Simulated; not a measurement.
CuO:

```xyz
8
Lattice="-2.3418 1.7113 0.0000 0.8500 0.0000 -5.0579 -2.3418 -5.1339 0.0000" Properties=species:S:1:pos:R:3 pbc="T T T"
Cu   -1.1500   -0.8247   -0.0030
Cu   -3.4919   -2.5360   -0.0030
Cu   -3.0669   -0.8247   -2.5320
Cu   -3.0669   -4.2473   -2.5320
O    -1.6834   -0.2483   -3.7964
O    -1.6834   -3.6709   -3.7964
O    -2.1084    0.3103   -1.2675
O    -2.2756   -3.3602   -1.2432
```

Base run:

* Program: an electronic-structure code
* Functional: r2SCAN
* Potentials or basis: built-in PAW
* Cutoff: 500 eV (not typed: the program's choice for these potentials)
* k mesh: 9 × 5 × 5
* Occupations: fermi-dirac, width 0.05 eV
* Spin: no spin polarisation

Its results: band gap on the k mesh none (metal or under the smearing width); pressure 1.9 GPa; largest force 2.584 eV/Å.

**Question.** The run is repeated on the same cell with these changes: functional from r2SCAN to PBEsol; cutoff from 500 eV (not typed: the program's choice for these potentials) to 420 eV (not typed: the program's choice for these potentials); hubbard terms from none to Cu d U = 4.5 eV; hubbard projectors from none to ortho-atomic (the default). What comes out?

**Answer.** Band gap on the k mesh none (metal or under the smearing width); pressure 2.6 GPa; largest force 2.584 eV/Å.

Several settings changed at once, so the effect can't be laid on one alone.

Caveats: the run has no spin polarisation; the PAW data sets come from PBE, with cores solved anew for the run's functional, which leaves a small shift of forces and pressure; forces of over 1 eV/Å show positions far from the minimum, so gaps and moduli don't describe the material at rest; semilocal functionals often make such compounds metallic where correlation or magnetic order opens a gap, which also shifts bond lengths (some runs); U without spin polarisation on a metal has little footing (some runs).

Wall times with 8 atoms in the input: PBEsol+U band structure, 56 s; r2SCAN band structure, 91 s. They ran on 4 threads of Arm Neoverse V1. Launch command: `dft run input.yaml --threads 4 --pin off --max-ram 11264MiB --backend cpu --events-out ev --progress --plain --runs-dir out`. This isn't a like-for-like benchmark. The hosts were shared with other jobs. The program was a development build.
